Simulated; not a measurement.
Working through an SCF with error handling of SrGaGeH, space group P3m1

Program: the DFT code, driven from Python.

Typed at the interpreter:
```pycon
>>> import dft as az
>>> system = (
...     az.Lattice.of([4.2502, 0.0, 0.0], [-2.1251, 3.68078, 0.0], [0.0, 0.0, 5.0207])
...     .atom("Sr", [1 / 3, 2 / 3, 0.0])
...     .atom("Ga", [0.0, 0.0, 0.5567])
...     .atom("Ge", [2 / 3, 1 / 3, 0.4352])
...     .atom("H", [0.0, 0.0, 0.9067])
... )
>>> system.resolved().tree()["lattice"]
((4.2502, 0.0, 0.0), (-2.1251, 3.68078, 0.0), (0.0, 0.0, 5.0207))
>>> setup = (
...     system.calculation()
...     .functional(az.Functional.PBESOL)
...     .kpoints(6, 6, 5)
...     .occupations("fermi_dirac")
... )
>>> token = az.CancelToken()
>>> def watch(event):
...     if event["event"] == "scf_iter":
...         row = event["data"]
...         print(f"iteration {row['iter']:2d}  Harris-Foulkes {row['harris_foulkes_ev']:.5f} eV  residual {row['dr2_ev']:.2e} eV")
...         if row["dr2_ev"] < 1e-3:
...             token.cancel()
...
>>> try:
...     setup.session().plan().execute(on_event=watch, cancel=token)
...     print("finished before the stop was seen")
... except az.CancelledError:
...     print("stopped by the token")
...
DeckWarning: basis.ecutwfc = 420 eV, auto-derived from the records' recommended cutoffs: set by Sr (normal level)
iteration  1  Harris-Foulkes -11506.62294 eV  residual 1.55e-02 eV
iteration  2  Harris-Foulkes -11506.61897 eV  residual 4.18e-03 eV
iteration  3  Harris-Foulkes -11506.61800 eV  residual 1.24e-04 eV
stopped by the token
```

Notes:
- Absolute energies stand on the zero of these potentials, so only differences at equal settings mean something. A total without «per atom» is that of the cell as typed.
- The structure is a deposited one; some such entries were measured under pressure or heat, so a shift against it needn't be the functional's error alone.
- Warnings are shown shortened and without file and line.
- Hardware and time: 2.4 s on 1 thread of Arm Neoverse V2, with other jobs on the host, peak memory 0.41 GiB.

(Lines on the test bed's own set-up are left out of the output.)
